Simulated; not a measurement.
# CoCl2: the cost of one run

Computed with an electronic-structure code (DFT PBEsol+U (U_eff = 7 eV on Co d), plane waves, PAW, unless a step's input says otherwise).

The COD entry's cell or inner coordinates are ideal or old and differ from later refinements, so a difference from it is no clean test against experiment.

## Step 1: The system as given

Symmetry: R-3m, No. 166, trigonal system. The conventional cell has a = 3.544 Å, b = 3.544 Å, c = 17.430 Å, α = 90.00°, β = 90.00°, γ = 120.00°. Around Co (site symmetry -3m) lie 6 Cl at 2.51 Å. Cl (site symmetry 3m) is surrounded by 3 Co at 2.51 Å.

Structure file:

```cif
data_structure
_symmetry_space_group_name_H-M 'P 1'
_symmetry_Int_Tables_number 1
_cell_length_a 6.1598
_cell_length_b 6.1598
_cell_length_c 6.1598
_cell_angle_alpha 33.437
_cell_angle_beta 33.437
_cell_angle_gamma 33.437
_cell_volume 63.20
loop_
_atom_site_label
_atom_site_type_symbol
_atom_site_fract_x
_atom_site_fract_y
_atom_site_fract_z
_atom_site_occupancy
Co1 Co 0.00000 0.00000 0.00000 1
Cl1 Cl 0.25000 0.25000 0.25000 1
Cl2 Cl 0.75000 0.75000 0.75000 1
```

An earlier series on this cell reached its lowest free state from «ferromagnetic start, free, symmetry kept, no search», perhaps among other starts.

## Step 2: Ferromagnetic start, free, default search

File input.yaml:

```yaml
crystal:
  lattice:
    - [1.77199906, 1.02306413, 5.80999978]
    - [-1.77199906, 1.02306413, 5.80999978]
    - [0.0, -2.04612827, 5.80999978]
  atoms:
    - { symbol: Co, position: [0.0, 0.0, 0.0], spin: 3.0 }
    - { symbol: Cl, position: [0.25, 0.25, 0.25] }
    - { symbol: Cl, position: [0.75, 0.75, 0.75] }
basis:
  ecutwfc: 420
  ecutrho_ratio: 4
kpoints:
  mp_grid: { grid: [6, 6, 6] }
hamiltonian:
  xc: pbesol
  hubbard: { sites: [{ site: 0, l: d, u_eff: 7.0 }] }
scf:
  occupations: { method: gaussian, width: 0.05 }
output:
  forces: true
  stress: true
  eigenvalues: true
  populations: true
  hubbard: { sites: [{ site: 0, l: d }] }
magnetization:
  spin_polarized: true
```

Run with:

```sh
$ dft run input.yaml --threads 2 --pin off --max-ram 3072MiB --backend cpu --events-out ev --progress --plain --runs-dir out
```

What time and memory should one allow on 2 threads of Intel Xeon Platinum 8488C (Sapphire Rapids), shared host?

About 20 s, with a peak of 0.74 GiB.
